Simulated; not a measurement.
## Li$_{2}$CaSiO$_{4}$, a database entry at a rescaled volume

```xyz
8
Lattice="-2.4992 2.4992 3.2118 2.4992 -2.4992 3.2118 2.4992 2.4992 -3.2118" Properties=species:S:1:pos:R:3 pbc="T T T"
Si    0.0000    0.0000    0.0000
Ca    0.0000    0.0000    3.2118
O     0.9447    0.9447    0.9122
O    -1.5545    1.5545    2.2997
O     1.5545    1.5545    4.1240
O     1.5545   -1.5545    2.2997
Li    0.0000    2.4992    1.6059
Li    2.4992    0.0000    1.6059
```

Method: PBE, no spin polarisation; PAW, plane waves to 420 eV, 7×7×7 Γ-centred mesh, fermi-dirac occupations (width 0.1 eV), atoms fixed.

Q: Where is the largest force?

A: The largest is on O3 (and as large on other atoms): 1.16 eV/Å, components (0.69, 0.69, 0.63). It makes 179° with the line to a nearest neighbour, Si1 at 1.62 Å, pointing away from it.

Q: Metal or insulator? Give the gap.

A: The gap is 5.67 eV, indirect (the least direct gap found is 6.16 eV). A semilocal functional usually gives too small a gap.

Q: What is the formation energy?

A: -2.66 eV an atom against the elements' usual phases (free molecules for gases, crystals otherwise, with no correction for O₂ or N₂), so it is bound against them; other compounds may still compete. Relaxing would lower it.

Q: Is the cell too large or too small?

A: The pressure is 8.7 GPa (compression positive), so with the atoms held at these fractions the cell would first expand; the forces are large, so a full relaxation may end otherwise.

Q: Give the Bader charges.

A: Bader charges in e: Li +0.88, Ca +1.56, Si +3.25, O -1.64. In the mean Si gives up most and O takes most.

Origin: a database entry at a rescaled volume.

The run behind this (8 atoms in its input) needed 71 s on one thread (processor not recorded). The program was a development build.
